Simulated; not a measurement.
## Magnetic orders of V3Au

Method: DFT r2SCAN, scalar-relativistic, plane waves, PAW.

```
CELL_PARAMETERS angstrom
3.96400 0.00000 0.00000
0.00000 3.96400 0.00000
0.00000 0.00000 3.96400
ATOMIC_POSITIONS crystal
V 0.00000 0.50000 0.50000
V 0.50000 0.00000 0.50000
V 0.50000 0.50000 0.00000
Au 0.00000 0.00000 0.00000
```

| Item | Value |
| --- | --- |
| plane-wave cutoff | 500 eV |
| Γ-centred k-mesh | 10×10×10 |
| occupation rule | Gaussian smearing, 0.1 eV |
| list of starting moments (μB, in atom order) | 2 2 2 0 |
| check for lower electronic states after the SCF | off |

All runs keep this geometry, which isn't relaxed for the lowest state (largest force there 0.419 eV/Å, pressure -5.2 GPa) and needn't be a stable compound; relaxing each order would shift the differences by some 60 meV/atom, going by the pressures and a bulk modulus of about 150 GPa. A propagation vector, in units of the reciprocal vectors, doubles the cell, which takes an equally dense mesh. r2SCAN tends to overstate moments in metals, so a weak moment here may be absent in the real material. Site moments are spin moments in atom-centred spheres that scale with the neighbour distance. The states are those that the runs reached from these starts; a lower one can exist.

Problem. Order the starts by the energy of the state that they reach, lowest first.
A. antiferromagnetic, doubled cell, propagation vector (0, 1/2, 1/2)
B. ferromagnetic
C. no spin

Solution. A (0.00 meV/atom), B (57.6 meV/atom), C (120 meV/atom).

```csv
start,ends,energy above lowest (meV/atom),site moments (μB),gap on mesh (eV),P (GPa)
no spin,non-magnetic,120,none over 0.05,metal,-14.8
ferromagnetic,ferromagnetic,57.6,"V +1.14 (×3), Au +0.10",metal,-9.5
"antiferromagnetic, doubled cell, propagation vector (0, 1/2, 1/2)",antiferromagnetic,0.00,"V +1.81, V +1.74 (×2), V -1.81, V -1.74 (×2)",metal,-5.2
```

Cost: 3 runs of about 5.2 core-minutes in all, on Intel Xeon 6975P-C (Granite Rapids) (shared hosts).